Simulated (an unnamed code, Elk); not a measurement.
# Ag: Fourier components of the all-electron density

```xyz
1
Lattice="0.0000 2.0431 2.0431 2.0431 0.0000 2.0431 2.0431 2.0431 0.0000" Properties=species:S:1:pos:R:3 pbc="T T T"
Ag    0.0000    0.0000    0.0000
```

The cell is COD entry 9008459, as deposited and not checked against the literature; nothing was relaxed.

Computed with Elk 11.2.3 with local patches, DFT, PBE, all-electron APW+lo, Dirac cores, scalar-relativistic bands.

The runs use a Γ-centred 14×14×14 k mesh, Fermi–Dirac smearing of 0.0816 eV, R·Kmax = 8 on the mean sphere radius, lmax = 10, no spin polarisation; the unnamed code's LAPW agrees with Elk's plain run of this crystal in finding no gap (where the two part, Elk's levels and gaps are left out).

|F| is in electrons for the cell listed above (1 atom), for atoms at rest (no thermal factor, no anomalous dispersion); h k l refer to that cell's reciprocal vectors, one member of each set of equal d and |F|.

| h k l | count | d (Å) | sin θ/λ (1/Å) | F modulus (e) |
| --- | --- | --- | --- | --- |
| 1 0 0 | 8 | 2.3592 | 0.212 | ? |
| 0 1 1 | 6 | 2.0431 | 0.245 | 35.32 |
| 1 -1 0 | 12 | 1.4447 | 0.346 | 30.10 |
| 1 -1 1 | 24 | 1.2320 | 0.406 | 27.53 |
| 0 0 2 | 8 | 1.1796 | 0.424 | ? |
| 2 2 0 | 6 | 1.0216 | 0.489 | 24.58 |
| 2 -1 0 | 24 | 0.9374 | 0.533 | 23.29 |
| 1 2 -1 | 24 | 0.9137 | 0.547 | 22.92 |
| 3 1 0 | 24 | 0.8341 | 0.599 | 21.65 |
| 1 -2 -2 | 24 | 0.7864 | 0.636 | 20.88 |
| 3 3 3 | 8 | 0.7864 | 0.636 | 20.87 |
| 2 0 -2 | 12 | 0.7223 | 0.692 | ? |

(1) Fill in the row 0 0 2.

(2) Fill in the row 2 0 -2.

(3) Fill in the row 1 0 0.

(4) What is F(000)?

## Answers

(1) |F| = 26.83 e.

(2) |F| = 19.80 e.

(3) |F| = 37.22 e.

(4) The number of electrons in the cell, 47.

Wall times: unnamed code, 9.8 s on one thread (processor not recorded). The times give a sense of scale. Some hosts were shared, so the times are rough. The unnamed code was a development build.
